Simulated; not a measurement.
All cells below were computed with r2SCAN (plane-wave PAW, no spin polarisation, atoms fixed as given).

Task: Rank them by band gap on the k mesh, smallest first (a metal counts as zero).
A.
BaAlGeH (500 eV, 5×5×4 mesh on the cell that ran, as a rule the primitive one, fermi-dirac 0.1 eV)
```
Ba Al Ge H
1.0
     2.11971    3.90536   -0.03196
    -2.19652    3.94970    0.12258
    -0.18552    0.06281    5.42059
Ba Al Ge H
1 1 1 1
Direct
  0.99922 0.05390 0.99894
  0.65277 0.69040 0.52613
  0.34566 0.32595 0.44929
  0.70319 0.65392 0.87591
```
B.
In2Ag (500 eV, 8×8×8 mesh on the cell that ran, as a rule the primitive one, fermi-dirac 0.1 eV)
Space group I4/mcm (No. 140). a = 6.863 Å, b = 6.863 Å, c = 5.599 Å, α = 90.00°, β = 90.00°, γ = 90.00°
```csv
atom,site,symmetry,x,y,z
Ag,4a,422,0.0000,0.0000,0.2500
In,8h,m.2m,0.6580,0.1580,0.5000
```
C.
GaN (500 eV, 9×9×5 mesh on the cell that ran, as a rule the primitive one, fermi-dirac 0.1 eV)
```
Ga N
1.0
     3.20253    0.00000    0.00000
    -1.60126    2.77347    0.00000
     0.00000    0.00000    5.21567
Ga N
2 2
Direct
  0.66670 0.33330 0.59120
  0.33340 0.66670 0.09120
  0.66670 0.33330 0.96880
  0.33340 0.66670 0.46880
```

Result: B (metal), A (0.94 eV), C (2.23 eV).

Origins: In2Ag, a database entry at a rescaled volume; GaN, a database entry at a rescaled volume; BaAlGeH, a known structure type with other elements, at an estimated volume. Caveats for one or more cells: an odd or shifted mesh can miss the band edges, so this level's true gap may be smaller.

Cost: 3 timed runs behind this (inputs of 4 to 6 atoms) needed 46 to 63 s of wall time each, on one thread (processor not recorded). The program was a development build.
